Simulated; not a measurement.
Co3Si: energy along a strain

Co3Si, P6_3/mmc, a = 4.889 Å, c = 3.904 Å. The structure is a Materials Project entry; whether it is the stable form wasn't checked. The program: PBEsol, PAW, 420 eV, Γ-centred 12×12×10 mesh on 8 atoms, Gaussian smearing 0.15 eV; no spin polarisation. Cell vectors (Å): 4.889 0.000 0.000; -2.445 4.234 0.000; 0.000 0.000 3.904. The cell is strained by x per cent times the pattern (0 0 0 1 0 0) in the order xx yy zz yz xz xy (engineering shears), with fractional coordinates held. y is the free energy over the start, V0 = 10.102 Å³/atom. Symmetry makes y even in x.

| x (%) | y (meV/atom) |
| --- | --- |
| -4.00 | ? |
| -2.00 | 1.23 |
| 0.00 | 0.00 |
| 0.50 | 0.08 |
| 1.00 | 0.31 |
| 1.50 | 0.69 |
| 2.50 | 1.93 |
| 3.00 | 2.78 |
| 3.50 | 3.78 |

**Question.** Fit y = c2 x² + c4 x⁴ to the other rows, get the stiffness along the pattern, and predict the missing energy.

**Answer.** Least squares on the rows shown. y = 0.3082 x² + 4.240×10⁻⁵ x⁴. The clamped-ion stiffness p·C·p = 2 × 3.082 eV × 160.2 / 10.102 Å³ = 98 GPa, which is C44 in these axes. At x = -4.00 the fit asked for gives 4.94 meV/atom. The run gave 4.94 meV/atom, the same to the digits shown.

Spin polarisation was left out, and a magnetic state may lie lower.

Cost: 9 runs of about 4.9 core-minutes in all, on AMD EPYC 9R45 (Zen 5) (shared hosts).